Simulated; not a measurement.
# ZrPbO$_{3}$: do energies and stresses tell the same story?

Level of theory: DFT PBEsol, scalar-relativistic, plane waves, PAW.

Settings: cutoff 420 eV, Γ-centred mesh 4×4×4 on the computed 20-atom cell, Gaussian smearing of 0.02 eV; no spin polarisation.

Relaxed cell: Pnma, a = 5.828 Å, b = 8.221 Å, c = 5.810 Å, α = 90.00°, β = 90.00°, γ = 90.00°, 20 atoms in the primitive cell. Whether it is the stable form of this composition wasn't checked.

Energies at zero smearing and pressures from the stress tensor, at volumes with shape and atoms relaxed:
```tsv
V (Å³/atom)	E − E(first) (meV/atom)	P (GPa)
12.249	0.00	27.74
12.666	-60.81	19.13
13.084	-100.72	11.74
13.501	-122.89	5.42
13.919	-129.70	0.00
14.336	-123.54	-4.64
```

Check P = −dE/dV between neighbouring volumes, and get the bulk modulus from the pressures alone.

With 1 eV/Å³ = 160.2 GPa:
```
middle V (Å³/atom)  −ΔE/ΔV (GPa) mean P (GPa)
            12.457        23.333        23.430
            12.875        15.314        15.433
            13.292         8.504         8.581
            13.710         2.615         2.709
            14.128        -2.366        -2.320
```

The two differ by 0.12 GPa at most. The mean of two end pressures misses the average over a step by about ΔV² P″/12, up to 0.11 GPa here; with that taken off 0.02 GPa remains. Around V = 13.919 Å³/atom, the two neighbours give B = −V ΔP/ΔV = 13.919 × 10.06 / 0.835 = 167.6 GPa, against B0 = 166.7 GPa from the Birch–Murnaghan fit of the energies.

Spin–orbit coupling is left out, which can shift energies with elements as heavy as these.

Cost: 7 runs of about 100 core-minutes in all, on AMD EPYC (Zen 3) (shared hosts).

Energies and stresses describe the same equation of state, and the pressure-derived bulk modulus of 167.6 GPa agrees closely with the fitted 166.7 GPa. The mean pressure exceeds the energy slope in every interval, as expected for a convex pressure-volume curve, where a straight line between two points lies above the curve. That convexity is the lattice stiffening under compression: short-range repulsion between overlapping closed shells rises faster than the Coulomb and covalent attraction. Tilting of the Zr-O octahedra probably takes up part of the volume change, leaving the stiff Zr-O bonds less compressed than the cell as a whole.

The small remainder suggests that Pulay stress has little effect on the equilibrium volume. Agreement of this kind tests internal consistency, not accuracy, since an error of the functional enters the energy and its derivative alike. The modulus also belongs to the Pnma structure and can't simply be carried over to the antiferroelectric Pbam phase known at ambient conditions, where the lead lone pair drives cooperative off-centre displacements.
